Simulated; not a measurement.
## Structure relaxation of SnPt

Theory: DFT PBE, scalar-relativistic, plane waves, PAW.

The start is a database structure of SnPt, space group P6_3/mmc (No. 194).

Input of the last, converged step (default PAW datasets):

```yaml
crystal:
  lattice:
    - [4.1882090008, 0.0, 0.0]
    - [-2.0941045004, 3.627095391, 0.0]
    - [0.0, 0.0, 5.5052153871]
  atoms:
    - { symbol: Sn, position: [0.3333333333, 0.6666666667, 0.25] }
    - { symbol: Sn, position: [0.6666666667, 0.3333333333, 0.75] }
    - { symbol: Pt, position: [0.0, 0.0, 0.0] }
    - { symbol: Pt, position: [0.0, 0.0, 0.5] }
basis:
  ecutwfc: 420
kpoints:
  mp_grid: { grid: [12, 12, 8] }
hamiltonian:
  xc: pbe
scf:
  occupations: { method: gaussian, width: 0.1 }
output:
  forces: true
  stress: true
  eigenvalues: true
relax:
  adjacent_minimum: "off"
  f_tol: 0.01
  max_steps: 80
  cell: { stress_tol: 0.05 }
```

Launched as:

```bash
dft run input.yaml --threads 1 --pin off --max-ram 2560MiB --backend cpu --events-out ev --progress --plain --runs-dir out
```

The run took 72 s on 1 thread of Arm Neoverse V1 (shared host), peak memory 0.51 GiB.

End of the output:

```
SCF converged after 3 iterations
Free energy (F): -37096.720492 eV
Harris-Foulkes:  -37096.720492 eV  (|F-HF|=1.46e-11)
Internal energy: -37096.712732 eV  (E = F + TS)
E sigma→0 (E₀):  -37096.716612 eV
Entropy (-TS):   -0.007760 eV (-1.940 meV/atom)
Fermi energy:    15.381712 eV
--- Per-component energies (eV) ---
  E_band       = -587.311065
  E_kinetic    = 1652.716918
  E_local      = -5648.594395  (includes V_loc(G=0)·N_el)
  E_nonlocal   = 335.715074
  E_hartree    = 2584.952562
  E_xc         = -1288.563990
  E_vxc        = -798.230854  (∫ρ·V_xc dr)
  E_paw        = -27187.493467  (= ΣΔE_a)
  E_vpaw       = -1298.823281  (= ΣTr[D̂ρ^β])
  E_aug_tail   = 0.000379  (compensation charges beyond the density's cutoff)
  E_ewald      = -7545.445813
  E_smearing   = -0.007760  (= −TS)
  E_closure    = 0.000000  (closes the sum)
  Σ components = -37096.720492   (vs F -37096.720492, Δ=0.00e0)
--- Forces (eV/Å), atoms counted from 1 ---
  atom   1  Sn     0.00000000     0.00000000     0.00000000
  atom   2  Sn     0.00000000     0.00000000     0.00000000
  atom   3  Pt     0.00000000     0.00000000     0.00000000
  atom   4  Pt     0.00000000     0.00000000     0.00000000
  max |Σ_I F_I| component: 1.16e-18 eV/Å
--- Stress (GPa, compression-positive) ---
       -0.001732       0.000000       0.000000
        0.000000      -0.001732       0.000000
        0.000000       0.000000      -0.004600
  P = ⅓ Tr σ = -0.0027 GPa (-0.027 kbar)
--- Relaxed structure (3 steps of the walk, 2 accepted, 1 SCFs on fresh bases) ---
  F+E_penalty+E_count = -37096.72049247 eV   max|allowed force component| = 1.475e-17 eV/Å   (the final SCF, on the basis selected at the relaxed cell)
  cell:  # Å, volume = 83.5481 Å³
    - [4.184333, 0.0, 0.0]
    - [-2.092166, 3.623738, 0.0]
    - [0.0, 0.0, 5.510024]
  atoms:
    - { symbol: Sn, position: [0.333333, 0.666667, 0.25] }
    - { symbol: Sn, position: [0.666667, 0.333333, 0.75] }
    - { symbol: Pt, position: [0.000000, 0.000000, 0.000000] }
    - { symbol: Pt, position: [0.000000, 0.000000, 0.5] }
```

Absolute energies hang on the potentials; compare differences alone.

The result has space group P6_3/mmc (No. 194). Sn has 6 Pt at 2.78 Å; Pt has 2 Pt at 2.76 Å and 6 Sn at 2.78 Å.

Against the elements it lies at -0.56 eV/atom. Energies over the elements count from the elements' standard structures at the same level, with no empirical corrections.

For metals, differences of a few meV/atom aren't resolved. Spin–orbit coupling is left out.

A structure relaxed within its symmetry needn't be a true minimum.